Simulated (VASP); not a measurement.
**H4C (strained database structure), PBE single-point calculation: VASP's output and the unnamed code's**

POSCAR

```
H  C
 1.0000000000000000
    -2.2526877391000002    2.3013457942000000    2.2526877391000002
     2.2526877391000002   -2.3013457942000000    2.2526877391000002
     2.2526877391000002    2.3013457942000000   -2.2526877391000002
 H   C
   4   1
Cartesian
  1.6239356645632876  1.6726513384167323 -1.6239356645632876
 -1.6239356645632876  1.6726513384167325  1.6239356645632876
  1.6239356645632876 -1.6726513384167325  1.6239356645632876
  0.6287520745367127  0.6286944557832674  0.6287520745367127
  0.0000000000000000  0.0000000000000000  0.0000000000000000
```

VASP ran with the recommended PBE PAW datasets (8 valence electrons in the cell).

From OUTCAR

```
k-points           NKPTS =     59   k-points in BZ     NKDIM =     59   number of bands    NBANDS=     12

   NELECT =       8.0000    total number of electrons

   dimension x,y,z NGX =    30 NGY =   30 NGZ =   30
   dimension x,y,z NGXF=    60 NGYF=   60 NGZF=   60

  energy-cutoff  :      520.00
  volume of cell :       46.71
      direct lattice vectors                 reciprocal lattice vectors
    -2.252687739  2.301345794  2.252687739     0.000000000  0.217264177  0.221957083
     2.252687739 -2.301345794  2.252687739     0.221957083  0.000000000  0.221957083
     2.252687739  2.301345794 -2.252687739     0.221957083  0.217264177  0.000000000

 k-points in reciprocal lattice and weights: KPOINTS created by Atomic Simulation Env
   0.00000000  0.00000000  0.00000000       0.002
   0.12500000 -0.00000000  0.00000000       0.016
   0.25000000 -0.00000000  0.00000000       0.016
   0.37500000  0.00000000 -0.00000000       0.016
   0.50000000 -0.00000000  0.00000000       0.008
   0.00000000  0.12500000  0.00000000       0.008
   0.12500000  0.12500000  0.00000000       0.031
   0.25000000  0.12500000  0.00000000       0.031
   ...

 E-fermi :  -5.5849

 k-point     1 :       0.0000    0.0000    0.0000
  band No.  band energies     occupation
      1     -14.7700      2.00000
      2      -6.0756      2.00000
      3      -6.0756      2.00000
      4      -6.0648      2.00000
      5       1.8496      0.00000
      6       6.4543      0.00000
      7       6.4543      0.00000
      8       6.6052      0.00000
      9      11.4280      0.00000
     10      11.7386      0.00000
     11      12.0509      0.00000
     12      12.2350      0.00000

 k-point     2 :       0.1250   -0.0000    0.0000
  band No.  band energies     occupation
      1     -14.7076      2.00000
      2      -6.2935      2.00000
      3      -6.1464      2.00000
      4      -6.0735      2.00000
      5       2.1697      0.00000
      6       6.2417      0.00000
      7       6.3373      0.00000
      8       6.9219      0.00000
      9      10.1570      0.00000
     10      10.9266      0.00000
     11      12.9205      0.00000
     12      13.4199      0.00000

 k-point     3 :       0.2500   -0.0000    0.0000
  band No.  band energies     occupation
      1     -14.5489      2.00000
      2      -6.8017      2.00000
      3      -6.3094      2.00000
      4      -6.0828      2.00000
      5       2.9030      0.00000
      6       5.7049      0.00000
      7       5.9746      0.00000
      8       7.9944      0.00000
      9       9.7952      0.00000
     10      10.5258      0.00000
     11      14.1751      0.00000
     12      14.6447      0.00000

 k-point     4 :       0.3750    0.0000   -0.0000
  band No.  band energies     occupation
      1     -14.3769      2.00000
      2      -7.2823      2.00000
      3      -6.4627      2.00000
      4      -6.0923      2.00000
      5       3.4964      0.00000
      6       5.2795      0.00000
      7       5.8058      0.00000
      8       9.5240      0.00000
      9      10.2126      0.00000
     10      10.5946      0.00000
     11      12.4468      0.00000
     12      13.7890      0.00000

 k-point     5 :       0.5000   -0.0000    0.0000
  band No.  band energies     occupation
      1     -14.3009      2.00000
      2      -7.4766      2.00000
      3      -6.5236      2.00000
      4      -6.0963      2.00000
      5       3.6411      0.00000
      6       5.1250      0.00000
      7       5.9124      0.00000
      8      10.4267      0.00000
      9      10.7641      0.00000
     10      10.8960      0.00000
     11      11.3789      0.00000
     12      13.1125      0.00000

 k-point     6 :       0.0000    0.1250    0.0000
  band No.  band energies     occupation
      1     -14.7063      2.00000
      2      -6.2958      2.00000
      3      -6.1404      2.00000
      4      -6.0820      2.00000
      5       2.1758      0.00000
      6       6.1503      0.00000
      7       6.4523      0.00000
      8       6.8461      0.00000
      9      10.3233      0.00000
     10      10.8148      0.00000
     11      12.7649      0.00000
     12      13.4183      0.00000

 k-point     7 :       0.1250    0.1250    0.0000
  band No.  band energies     occupation
      1     -14.5946      2.00000
      2      -6.6413      2.00000
      3      -6.2322      2.00000
      4      -6.1374      2.00000
      5       2.7238      0.00000
      6       5.8556      0.00000
      7       6.0118      0.00000
      8       7.6495      0.00000
      9       9.4742      0.00000
     10      11.2020      0.00000
     11      13.2911      0.00000
     12      14.7045      0.00000

 ...

  Total        0.4978217      0.4973426      0.4978217      0.0000000      0.0000000      0.0000000
  in kB       17.0742063     17.0577743     17.0742063      0.0000000      0.0000000      0.0000000
  external PRESSURE =      17.0687290 kB  Pullay stress =       0.0000000 kB

 POSITION                                       TOTAL-FORCE (eV/Angst)
 -----------------------------------------------------------------------------------
      1.62394      1.67265     -1.62394        -0.120251     -0.119002      0.120251
     -1.62394      1.67265      1.62394         0.120251     -0.119002     -0.120251
      1.62394      2.93004      1.62394        -0.120251      0.119002     -0.120251
      0.62875      0.62869      0.62875         0.120251      0.119002      0.120251
      0.00000      0.00000      0.00000         0.000000      0.000000      0.000000
 -----------------------------------------------------------------------------------
    total drift:                               -0.000000     -0.000000     -0.000001

  FREE ENERGIE OF THE ION-ELECTRON SYSTEM (eV)
  ---------------------------------------------------
  free  energy   TOTEN  =       -24.0355984264 eV

  energy  without entropy=      -24.0355984264  energy(sigma->0) =      -24.03559843
```

Each program uses its own PAW datasets. VASP's cell holds 8 valence electrons and the unnamed code's 8. The unnamed code's stress includes a Pulay correction; VASP's doesn't.

Problem. What does the unnamed code give for the same cell and level of theory?

Solution. gap between bands v and c 7.91 eV; least direct gap 7.91 eV; pressure 1.8 GPa; largest force 0.19 eV/Å.

The unnamed code printed

```
SCF 1 converged in 6 iterations: F = -315.703035 eV  dr2 = 9.03e-9
  greatest PAW one-centre occupation: 0.661 electrons in one spin orbital (limit 2), on the C atom at site 4 (counted from 0), in its partial waves of l = 0
NSCF: frozen V_eff on 4 k-points
SCF converged after 6 iterations
Free energy (F): -315.703035 eV
Harris-Foulkes:  -315.703035 eV  (|F-HF|=2.47e-9)
Internal energy: -315.703035 eV  (E = F + TS)
E sigma→0 (E₀):  -315.703035 eV
Fermi energy:    -1.440321 eV
--- Per-component energies (eV) ---
  E_band       = -63.637787
  E_kinetic    = 147.449758
  E_local      = -323.573606  (includes V_loc(G=0)·N_el)
  E_nonlocal   = 34.167191
  E_hartree    = 97.313635
  E_xc         = -84.510471
  E_vxc        = -106.374483  (∫ρ·V_xc dr)
  E_paw        = -101.863875  (= ΣΔE_a)
  E_vpaw       = -9.927069  (= ΣTr[D̂ρ^β])
  E_aug_tail   = -0.005719  (compensation charges beyond the density's cutoff)
  E_ewald      = -84.679948
  E_smearing   = -0.000000  (= −TS)
  E_closure    = 0.000000  (closes the sum)
  Σ components = -315.703035   (vs F -315.703035, Δ=0.00e0)
--- Forces (eV/Å), atoms counted from 1 ---
  atom   1  H     -0.10779754    -0.10664308     0.10779754
  atom   2  H      0.10779754    -0.10664308    -0.10779754
  atom   3  H     -0.10779754     0.10664308    -0.10779754
  atom   4  H      0.10779754     0.10664308     0.10779754
  atom   5  C      0.00000000     0.00000000     0.00000000
  max |Σ_I F_I| component: 1.39e-17 eV/Å
--- Stress (GPa, compression-positive) ---
        1.820403       0.000000       0.000000
       -0.000000       1.819438       0.000000
        0.000000       0.000000       1.820403
  P = ⅓ Tr σ = 1.8201 GPa (18.201 kbar)
--- Band table (eV; the first three rows and the last of 59) ---
  k-point 0: bands = ["-14.1280", "-5.4371", "-5.4371", "-5.4261", "2.4876", "7.0989", "7.0989", "7.2498", "12.0715"]
  k-point 1: bands = ["-14.0655", "-5.6547", "-5.5077", "-5.4347", "2.8077", "6.8864", "6.9819", "7.5668", "10.7996"]
  k-point 2: bands = ["-13.9068", "-6.1626", "-5.6706", "-5.4440", "3.5414", "6.3498", "6.6184", "8.6389", "10.4387"]
  k-point 58: bands = ["-13.3377", "-6.4634", "-6.4038", "-6.4038", "5.2952", "5.4093", "9.2700", "9.4504", "9.4504"]
```

Timing: the PBE single point behind this (5 atoms in its input) took 38 s of wall time on one MPI rank of Intel Xeon Platinum 8488C. Command: `mpirun -np 1 vasp_std`. The host was shared, so the time is rough.
